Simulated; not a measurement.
Here is an input file for ScS, space group Fm-3m. Write the same calculation for the Python package.

```yaml
crystal:
  lattice:
    - [0.0, 2.583, 2.583]
    - [2.583, 0.0, 2.583]
    - [2.583, 2.583, 0.0]
  atoms:
    - { symbol: Sc, position: [0.5, 0.5, 0.5] }
    - { symbol: S, position: [0.0, 0.0, 0.0] }
basis:
  ecutwfc: 462.5935661818
kpoints:
  mp_grid: { grid: [9, 9, 9] }
hamiltonian:
  xc: pbe
scf:
  occupations: { method: gaussian }
output:
  forces: true
```

Launched from the shell:
```console
$ dft run input.yaml --threads 1 --pin off --max-ram 3072MiB --backend cpu --events-out ev --progress --plain --runs-dir out
Engine: dft, aarch64-unknown-linux-gnu
Pseudopotentials: kind: paw
Pseudopotential: Sc, paw, valence charge 11, recommended cutoff 420 eV (normal), Sc.paw
Pseudopotential: S, paw, valence charge 6, recommended cutoff 420 eV (normal), S.paw
Functional definition: PBE
  parameter kappa = 0.804
  parameter beta = 0.06672455060314922
  exchange = pbe_x(kappa = kappa, mu = beta*pi^2/3)
  correlation = pbe_c(beta = beta)
Crystal: 2 atoms, lattice volume = 34.467 Å³
Basis set: ecut = 462.5935661818 eV, 749 PW (Γ), exchange–correlation on 54×54×54 points (8 copies of the dense FFT grid, shifted against one another)
Bands: 13, of which v1, the nominal top of the filled ones, is band 9 counted from 1 (8 counted from 0)
Symmetry: 48 space group operations
Space group: Fm-3m (ITA 225), of the structure as read, at distance tolerance 3.3e-5 Å
k-points: 35 of 729
Non-local potential: Sc, projectors of the file, l = 0: 3, l = 1: 2, l = 2: 3, l = 3: 1
Non-local potential: S, projectors of the file, l = 0: 2, l = 1: 2, l = 2: 2
PAW form: soft (Blöchl's): semilocal exchange-correlation on the pseudo side does not see the compensation charge
PAW one-centre angular grid: Sc, 590 points (default); XC on 64 Gauss nodes
PAW one-centre angular grid: S, 110 points (default); XC on 64 Gauss nodes
Initial density: superposition of atomic densities (neutral atoms: chi_scale 0, normalization atom), corrected by the library's trained network
Initial wavefunctions: pseudopotential atomic-orbital guess
Functional: x = pbe(κ = 0.804, μ = 0.2195149727645171), c = pbe(β = 0.06672455060314922)
SCF iter   1: F=—  HF=-3041.645918 eV  |F-HF|=—  |Δ(HF+E_count)|=         —  Δρ=9.62e-4  dr2=3.07e-4  ethr=1.77e-3  ⟨swp⟩=6.1  Hψ=5410  notcnv=0
automatic band count: the SCF goes on with 17 bands, as 13 were too few: the levels above may hold too much charge
preconditioner: auto → none  [metal: Δε(μ)=0.050 eV  Ē_g=11.359 eV  σ=0.100 eV  W_gap=0.26  n_scr=8 (ndim 8)  ℏωp=19.0 eV  f_vac=0.000  D(μ)=1.14/eV (n_scr^D=14)  sad-step TF]
SCF iter   2: F=—  HF=-3041.645188 eV  |F-HF|=—  |Δ(HF+E_count)|=   7.30e-4  Δρ=6.18e-4  dr2=1.96e-4  ethr=1.81e-6  ⟨swp⟩=2.2  Hψ=1077  notcnv=0
SCF iter   3: F=—  HF=-3041.645201 eV  |F-HF|=—  |Δ(HF+E_count)|=   1.30e-5  Δρ=2.09e-4  dr2=1.46e-5  ethr=1.15e-6  ⟨swp⟩=2.1  Hψ=632  notcnv=0
SCF iter   4: F=—  HF=-3041.645217 eV  |F-HF|=—  |Δ(HF+E_count)|=   1.52e-5  Δρ=9.34e-5  dr2=3.42e-6  ethr=8.58e-8  ⟨swp⟩=2.5  Hψ=660  notcnv=0
SCF iter   5: F=—  HF=-3041.645216 eV  |F-HF|=—  |Δ(HF+E_count)|=   8.23e-7  Δρ=2.31e-5  dr2=2.41e-7  ethr=2.01e-8  ⟨swp⟩=2.8  Hψ=756  notcnv=0
SCF iter   6: F=-3041.645216 eV  HF=-3041.645216 eV  |F-HF|=3.80e-9  |Δ(HF+E_count)|=   5.56e-8  Δρ=4.04e-6  dr2=5.60e-9  ethr=5.88e-10  ⟨swp⟩=4.0  Hψ=1498  notcnv=0
SCF 1 converged in 6 iterations: F = -3041.645216 eV  dr2 = 5.60e-9
  greatest PAW one-centre occupation: 0.998 electrons in one spin orbital (limit 2), on the Sc atom at site 0 (counted from 0), in its partial waves of l = 0
SCF converged after 6 iterations
Free energy (F): -3041.645216 eV
Harris-Foulkes:  -3041.645216 eV  (|F-HF|=3.80e-9)
Internal energy: -3041.639481 eV  (E = F + TS)
E sigma→0 (E₀):  -3041.642349 eV
Entropy (-TS):   -0.005734 eV (-2.867 meV/atom)
Fermi energy:    12.488306 eV
--- Per-component energies (eV) ---
  E_band       = -123.840342
  E_kinetic    = 374.083707
  E_local      = -857.884826  (includes V_loc(G=0)·N_el)
  E_nonlocal   = 110.778648
  E_hartree    = 295.764021
  E_xc         = -204.575021
  E_vxc        = -220.878340  (∫ρ·V_xc dr)
  E_paw        = -1556.117064  (= ΣΔE_a)
  E_vpaw       = -121.465619  (= ΣTr[D̂ρ^β])
  E_aug_tail   = 0.000005  (compensation charges beyond the density's cutoff)
  E_ewald      = -1203.688952
  E_smearing   = -0.005734  (= −TS)
  E_closure    = 0.000000  (closes the sum)
  Σ components = -3041.645216   (vs F -3041.645216, Δ=0.00e0)
--- Forces (eV/Å), atoms counted from 1 ---
  atom   1  Sc     0.00000000    -0.00000000     0.00000000
  atom   2  S     -0.00000000     0.00000000    -0.00000000
  max |Σ_I F_I| component: 3.27e-29 eV/Å
```

`scs_scf.py`
```python
"""Single point of ScS."""

import warnings

import dft as az
from pymatgen.core import Lattice, Structure
from pymatgen.io.ase import AseAtomsAdaptor


def main() -> None:
    warnings.simplefilter("ignore", az.DeckWarning)

    pmg_structure = Structure(
        Lattice([(0.0, 2.583, 2.583), (2.583, 0.0, 2.583), (2.583, 2.583, 0.0)]),
        ["Sc", "S"],
        [
            (0.5, 0.5, 0.5),
            (0.0, 0.0, 0.0),
        ],
    )
    crystal = az.Crystal.from_ase(AseAtomsAdaptor.get_atoms(pmg_structure))

    # settings of the run
    base = (
        crystal.calculation()
        .functional(az.Functional.PBE)
        .basis(34 * az.Ry)
        .kpoints(9, 9, 9)
        .occupations("gaussian")
        .forces()
    )
    res = base.run(threads=1, backend="cpu")
    report = res.report

    n_atoms = len(report["lattice"]["sites"])
    print("F =", round(report["free_energy_ev"], 4), "eV for", n_atoms, "atoms")
    print("E(sigma -> 0) =", round(report["energy_sigma0_ev"], 4), "eV, TS =", round(report["entropy_ts_ev"], 5), "eV")
    print("closed by", report["closed_by"], "after", report["n_iterations"], "iterations")

    used = report["setup"]
    print("cutoffs (eV):", used["ecut_ev"], used["ecutrho_ev"], " FFT grid:", used["fft_dense"])
    print("cell volume {:.3f} A^3, {} symmetry operations".format(used["cell_volume_ang3"], used["n_sym_ops"]))

    # forces in eV per angstrom
    print("forces (eV/A)")
    for site, force in zip(res.lattice.sites, report["forces_ev_ang"]):
        print(f"  {site.symbol:2s} {force[0]:9.4f} {force[1]:9.4f} {force[2]:9.4f}")


if __name__ == "__main__":
    main()
```

Running `python scs_scf.py` prints:
```text
F = -3041.6452 eV for 2 atoms
E(sigma -> 0) = -3041.6423 eV, TS = 0.00573 eV
closed by deck_thresholds after 6 iterations
cutoffs (eV): 462.593566181796 1850.374264727184  FFT grid: [27, 27, 27]
cell volume 34.467 A^3, 48 symmetry operations
forces (eV/A)
  Sc    0.0000   -0.0000    0.0000
  S    -0.0000    0.0000    0.0000
```

Reading the output:
- Total energies depend on the potentials; only differences at equal settings carry meaning. A total without «per atom» is that of the cell as typed.
- The run is spin-unpolarised.
- For a metal this k-point mesh is coarse: on a finer one energies can move by several to tens of meV an atom and pressures by half a GPa or more, differences at one mesh by less.
- The starting cell is as deposited in a crystallographic database; the results hold for this polymorph, which needn't be the stable one.

(Lines on the test bed's own set-up are left out of the output.)

Cost: 3 timed runs behind this (inputs of 2 atoms) took 1.2 to 2 s of wall time each, on one thread (processor not recorded). The program was a development build.
